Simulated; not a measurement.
**NbW: the effect of functional**

NbW:

```xyz
2
Lattice="1.5844 -2.2272 0.0000 1.5844 2.2272 0.0000 0.0000 0.0000 4.5046" Properties=species:S:1:pos:R:3 pbc="T T T"
W     1.5844    0.0000    2.2523
Nb    0.0000    0.0000    0.0000
```

The cell comes from a database or a generator and needn't be the stable form of this composition.

The cell isn't the ideal one: volume scaled by 0.94.

Alike in all runs:

```yaml
Program: an electronic-structure code
Task: single point
Potentials_or_basis: built-in PAW
k_mesh: 10 × 10 × 6
Occupations: fermi-dirac, width 0.05 eV
Spin: no spin polarisation
```

```tsv
functional	cutoff	pressure (GPa)
LDA	420 eV (not typed: the program's choice for these potentials)	3.7
PBEsol	420 eV (not typed: the program's choice for these potentials)	8.9
r2SCAN	500 eV (not typed: the program's choice for these potentials)	?
```

Task: What does the run with functional r2SCAN give?

Result: Pressure 14.3 GPa.

Caveats: the PAW data sets come from PBE, with cores solved anew for the run's functional, which leaves a small shift of forces and pressure.

Runs at the PBE level aren't shown here.

Wall-clock times with 2 atoms in the input: LDA single point, 3.4 s; PBEsol single point, 4 s; r2SCAN single point, 6.4 s. They ran on one thread of Intel Xeon at 2.3 GHz. This isn't a like-for-like benchmark. The hosts were shared with other jobs. The program was a development build.
